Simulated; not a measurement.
# MnGaGe (P4/nmm): further runs, part 2 of 2

Earlier steps stand in the parts before.

## 3. Relaxation of cell and atoms, r2SCAN, collinear spin, ferromagnetic start

The input, input.yaml:

```yaml
crystal:
  lattice:
    - [3.945957, 0.0, 0.0]
    - [0.0, 3.945957, 0.0]
    - [0.0, 0.0, 5.910882]
  atoms:
    - { symbol: Ge, position: [0.5, 0.0, 0.719053] }
    - { symbol: Ge, position: [0.0, 0.5, 0.280947] }
    - { symbol: Ga, position: [0.5, 0.0, 0.296227] }
    - { symbol: Ga, position: [0.0, 0.5, 0.703773] }
    - { symbol: Mn, position: [0.5, 0.5, 0.0], spin: 4.0 }
    - { symbol: Mn, position: [0.0, 0.0, 0.0], spin: 4.0 }
hamiltonian:
  xc: r2scan
  pseudopotentials: { kind: paw }
magnetization:
  spin_polarized: true
kpoints:
  mp_grid: { grid: [7, 7, 5] }
scf:
  occupations: { method: fermi_dirac, width: 0.05 }
output:
  forces: true
  stress: true
  eigenvalues: true
  write_density: true
  write_potential: true
  elf: true
  volumetric_format: npy
relax:
  f_tol: 0.01
  max_steps: 40
  cell: { stress_tol: 0.05 }
```

Potentials or basis: built-in PAW.

Launch:

```console
$ dft run input.yaml --threads 2 --pin off --max-ram 5632MiB --backend cpu --events-out ev --progress --plain --runs-dir out
```

What it wrote:

```text
Warning: RAYON_NUM_THREADS=2 ignored (pool sized by the plan → 2); use --threads N
Engine: dft, aarch64-unknown-linux-gnu
Pseudopotentials: kind: paw
Pseudopotential: Ge, paw, valence charge 14, recommended cutoff 500 eV (meta_gga), Ge.paw
Pseudopotential: Ga, paw, valence charge 13, recommended cutoff 500 eV (meta_gga), Ga.paw
Pseudopotential: Mn, paw, valence charge 15, recommended cutoff 500 eV (meta_gga), Mn.paw
Functional definition: r2SCAN
  parameter k0 = 0.174
  parameter k1 = 0.065
  parameter a1 = 4.9479
[... 225 lines left out ...]
  k-point 29 ↓: bands = ["-66.9442", "-66.9432", "-34.5331", "-34.5318", "-34.4990", "-34.4937", "-34.3733", "-34.3679", "-12.3562", "-12.3561", "-12.3405", "-12.3404", "-12.3273", "-12.3270", "-12.3228", "-12.3225", "-12.3214", "-12.3213", "-2.7438", "-2.7435", "-2.6601", "-2.6599", "-2.6552", "-2.6514", "-2.6447", "-2.6426", "-2.6393", "-2.6362", "3.4385", "3.6537", "5.6999", "5.9814", "7.4963", "8.0800", "8.3373", "8.8406", "10.9535", "11.0802", "12.7830", "12.9473", "14.1993", "14.4140", "14.6902", "14.7211", "15.5663", "15.9701", "16.0385", "16.1646", "17.9379", "18.5433", "18.8336", "19.5302", "21.0764", "21.4187", "22.1589", "22.2983"]
--- Relaxed structure (6 steps of the walk, 6 accepted, 1 SCFs on fresh bases) ---
  F+E_penalty+E_count = -23995.02319047 eV   max|allowed force component| = 1.923e-3 eV/Å   (the final SCF, on the basis selected at the relaxed cell)
  cell:  # Å, volume = 96.0336 Å³
    - [4.045873360612387, 6.101667195532743e-34, 0.0]
    - [6.101667195532743e-34, 4.045873360612387, 0.0]
    - [0.0, 0.0, 5.866767097978947]
  atoms:
    - { symbol: Ge, position: [0.5, -5.719649640324976e-37, 0.7198488237531399] }
    - { symbol: Ge, position: [1.3028090847406945e-35, 0.5, 0.2801511762468603] }
    - { symbol: Ga, position: [0.5, -5.719649640324976e-37, 0.2969332920781336] }
    - { symbol: Ga, position: [-1.4426227426153058e-35, 0.5, 0.7030667079218664] }
    - { symbol: Mn, position: [0.5, 0.5, -1.2228318012839195e-20] }
    - { symbol: Mn, position: [-6.990682893730555e-37, -3.813099760216667e-37, -1.2228318012839192e-20] }
```

v_z.tsv:

```text
# z_ang	v_es[eV]	v_tot_up[eV]	v_tot_dn[eV]
# format = dft-planar-average/11
# xc	r2scan
# density_cutoff_ev	2000
# datasets	Ge=:simpson_from_first_knot:soft:shift=0	Ga=:simpson_from_first_knot:soft:shift=0	Mn=:simpson_from_first_knot:soft:shift=0
# lattice	4.045873361	0.000000000	0.000000000
# lattice	0.000000000	4.045873361	0.000000000
# lattice	0.000000000	0.000000000	5.866767098
# sites	6
# site	32	2.022936680	0.000000000	4.223185395
# site	32	0.000000000	2.022936680	1.643581703
# site	31	2.022936680	0.000000000	1.742038468
# site	31	0.000000000	2.022936680	4.124728630
# site	25	2.022936680	2.022936680	-0.000000000
# site	25	-0.000000000	-0.000000000	-0.000000000
0.000000	8.285859e-2	-1.435684e1	-1.350994e1
0.130373	4.049423e-1	-1.388048e1	-1.307312e1
0.260745	1.366335e0	-1.251807e1	-1.176296e1
0.391118	2.914135e0	-1.041585e1	-9.751595e0
0.521490	4.846048e0	-7.883045e0	-7.307828e0
0.651863	6.733399e0	-5.461669e0	-4.985037e0
[... 37 lines left out ...]
5.606022	1.366335e0	-1.251807e1	-1.176296e1
5.736394	4.049423e-1	-1.388048e1	-1.307312e1
```

Run time: 4.4 min. Hardware: 2 threads of Arm Neoverse V2, shared host; peak memory 0.8 GiB.

Results:

* Free energy: -23995.0232 eV
* Relaxed volume: 16.01 Å³/atom
* Relaxed cell: a = 4.046 Å, b = 4.046 Å, c = 5.867 Å, α = 90.00°, β = 90.00°, γ = 90.00°
* Space group after relaxing (to 0.05 Å): P4/nmm (No. 129)
* Energy gained by relaxing: 3.9 meV/atom
* Ionic steps: 7
* Pressure after relaxing: 0.0 GPa
* Band gap on the k mesh: none (metal or under the smearing width)
* Net moment: 6.43 μB per cell
* Absolute moment: 7.45 μB per cell
* Site moments: Ge -0.08; Ga -0.04; Mn +3.33 μB

Step by step:
```
step  energy change (eV)  largest force (eV/Å)  volume (Å³)
   1              0.0000                0.1184        92.04
   2             -0.0056                0.0383        92.63
   3             -0.0204                0.0080        95.71
   4             -0.0204                0.0073        96.39
   5             -0.0209                0.0030        95.92
   6             -0.0209                0.0021        96.03
   7             -0.0232                0.0019        96.03
```

Final structure:
```yaml
crystal:
  lattice:
    - [4.04587, 0.00000, 0.00000]
    - [0.00000, 4.04587, 0.00000]
    - [0.00000, 0.00000, 5.86677]
  atoms:
    - { symbol: Ge, position: [0.50000, 0.00000, 0.71985] }
    - { symbol: Ge, position: [0.00000, 0.50000, 0.28015] }
    - { symbol: Ga, position: [0.50000, 0.00000, 0.29693] }
    - { symbol: Ga, position: [0.00000, 0.50000, 0.70307] }
    - { symbol: Mn, position: [0.50000, 0.50000, 0.00000] }
    - { symbol: Mn, position: [0.00000, 0.00000, 0.00000] }
```

Levels at points of the mesh, in eV from the Fermi level:
Spin up:
```
           k point  band 43  band 44  band 45  band 46  band 47  band 48
(0.00, 0.00, 0.00)    -2.06    -1.25    -0.78     2.26     2.26     3.07
```
Spin down:
```tsv
k point	band 35	band 36	band 37	band 38	band 39	band 40	band 41	band 42	band 43	band 44
(0.00, 0.00, 0.00)	-2.50	-2.50	-2.14	-0.93	-0.83	0.67	0.73	1.38	1.38	2.80
```

Caveat: the magnetic or orbital state may not be the lowest; the plane-wave basis is chosen anew once the cell has moved, so the energies of steps on either side of that aren't comparable; the PAW data sets come from PBE, with cores solved anew for the run's functional, which leaves a small shift of forces and pressure.
